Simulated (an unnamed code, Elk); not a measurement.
**CdSe: strain and displacement**

```
CELL_PARAMETERS angstrom
0.00000 3.07027 3.07027
3.07027 0.00000 3.07027
3.07027 3.07027 0.00000
ATOMIC_POSITIONS crystal
Cd 0.00000 0.00000 0.00000
Se 0.25000 0.25000 0.25000
```

Atoms are numbered in the order listed.

The cell is the one relaxed in the Materials Project (mp-2691), not relaxed further here; entries there can be hypothetical.

Computed with Elk 11.2.3 with local patches, DFT, PBE, all-electron APW+lo, Dirac cores, scalar-relativistic bands.

Numerical set-up: a Γ-centred 7×7×7 k mesh, Fermi–Dirac smearing of 0.0136 eV, R·Kmax = 8 on the mean sphere radius, lmax = 10, no spin polarisation; the unnamed code's LAPW agrees with Elk's plain run of this crystal within 0.15 eV in the gap (where the two part, Elk's levels and gaps are left out).

Semilocal functionals give too small gaps.

x, y and z are the Cartesian axes of the cell as listed; fractional coordinates follow a strain, and an engineering shear is twice the off-diagonal strain component.

Vzz stands for the principal value of largest size of the field-gradient tensor, whatever its axis.

No spin–orbit coupling: at heavy atoms the gradients can be off by tens of per cent for that reason.

Task: One change gave: Vzz in 10²¹ V/m²: Cd1 0 → -2.99 (η = 0.00), Se2 0 → -1.32 (η = 0.00); gap on the k mesh 0.54 → 0.52 eV. Which change was it?
A. equal xy, yz and zx engineering shear strains of +2 %
B. equal xy, yz and zx engineering shear strains of -2 %
C. equal xy, yz and zx engineering shear strains of -3 %
D. equal xy, yz and zx engineering shear strains of -1 %
E. equal xy, yz and zx engineering shear strains of +3 %

Result: C. For equal xy, yz and zx engineering shear strains of -1 %: Vzz in 10²¹ V/m²: Cd1 0 → -0.99 (η = 0.00), Se2 0 → -0.45 (η = 0.00); gap on the k mesh 0.54 → 0.52 eV. For equal xy, yz and zx engineering shear strains of +2 %: Vzz in 10²¹ V/m²: Cd1 0 → 1.97 (η = 0.00), Se2 0 → 0.94 (η = 0.00); gap on the k mesh 0.54 → 0.52 eV. For equal xy, yz and zx engineering shear strains of -2 %: Vzz in 10²¹ V/m²: Cd1 0 → -1.99 (η = 0.00), Se2 0 → -0.89 (η = 0.00); gap on the k mesh 0.54 → 0.51 eV. For equal xy, yz and zx engineering shear strains of +3 %: Vzz in 10²¹ V/m²: Cd1 0 → 2.94 (η = 0.00), Se2 0 → 1.44 (η = 0.00); gap on the k mesh 0.54 → 0.51 eV.

Wall time of the runs with 2 atoms in the input: unnamed code, 41 s. They ran on one thread of Arm Neoverse N1 or Arm Neoverse V1 (where recorded). Some hosts were shared with other jobs. The unnamed code was a development build.
